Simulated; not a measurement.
**Property card for BeSO₄**

The calculation used DFT r2SCAN, scalar-relativistic, plane waves, PAW.

Settings: cutoff 500 eV, Γ-centred mesh 8×8×8 on the computed 6-atom cell, Gaussian smearing of 0.02 eV; no spin polarisation.

The structure is relaxed at this level of theory with its symmetry kept. Whether it is the stable form of this composition wasn't checked.

```xyz
6
Lattice="-2.2464 2.2464 3.4576 2.2464 -2.2464 3.4576 2.2464 2.2464 -3.4576" Properties=species:S:1:pos:R:3 pbc="T T T"
Be    0.0000    2.2464    1.7288
S     0.0000    0.0000    0.0000
O    -0.6165    1.0491    0.8299
O    -1.1973    2.8629    2.6276
O     0.6165    3.4438    0.8299
O     1.1973    1.6299    2.6276
```

(1) Formation energy from the elements' standard states (uncorrected)?

(2) Generalised Kohn–Sham band gap?

(3) Löwdin character of the top 1 eV of the valence band?

(4) Löwdin character of the lowest 1 eV of the conduction band?

(5) Electron masses at the edge by Cartesian direction of the standard setting (m_e; degenerate bands sorted by energy; no spin-orbit coupling)?

(6) Hole masses at the edge by Cartesian direction of the standard setting (m_e; degenerate bands sorted by energy; no spin-orbit coupling)?

(7) Bulk modulus?

(8) Its pressure derivative?

(9) Bader charges (e)?

Answers

(1) -1.979 eV/atom.

(2) 7.89 eV, indirect from N to Γ.

(3) O 2p 98 %.

(4) Be 2s 39 %, O 2s 19 %, S 3s 16 %, O 2p 9 %, unprojected 15 %.

(5) x: 0.58; y: 0.58; z: 0.59.

(6) x: 5.3; y: 6.0; z: 3.0.

(7) 33 GPa.

(8) 3.6.

(9) Be (1 in the cell) 1.78, S (1 in the cell) 4.17, O (4 in the cell) -1.49.

Cost: 8 runs of about 18 core-minutes in all, on Arm Neoverse V2 (shared hosts).